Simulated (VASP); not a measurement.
The system is ScF3.

```xyz
4
Lattice="4.0125 0.0000 0.0000 0.0000 4.0125 0.0000 0.0000 0.0000 4.0125" Properties=species:S:1:pos:R:3 pbc="T T T"
Sc    0.0000    0.0000    0.0000
F     0.0000    0.0000    2.0062
F     0.0000    2.0062    0.0000
F     2.0062    0.0000    0.0000
```

Base run:

* Program: VASP 6.6.1
* Functional: PBE
* Potentials or basis: VASP PAW PBE potentials, release 64 (Sc_sv, F)
* Cutoff: 520 eV
* k mesh: 7 × 7 × 7
* Occupations: fermi-dirac, width 0.05 eV
* Spin: no spin polarisation
* Hubbard terms: Sc d U = 4.5 eV

Its results: band gap on the k mesh 7.49 eV, indirect (least direct gap 8.01 eV); pressure 10.2 GPa.

The run is repeated on the same cell with these changes: functional from PBE to BLYP; hubbard terms from Sc d U = 4.5 eV to none. What comes out?

Band gap on the k mesh 6.35 eV, indirect (least direct gap 6.83 eV); pressure 6.0 GPa.

Several settings changed at once, so the effect can't be laid on one alone.

Caveats: an odd mesh through Γ misses points on the zone boundary, where band edges often lie; the PAW data sets were made with another functional, which shifts forces and pressure a little (some runs).

Wall times with 4 atoms in the input: PBE+U single point, 33 s; BLYP single point, 62 s. They ran on one MPI rank of Intel Xeon Platinum 8259CL (Skylake/Cascade Lake). Launch command: `mpirun -np 1 vasp_std > vasp.out`. The times give a sense of scale, and aren't a controlled comparison. The hosts were shared with other jobs.
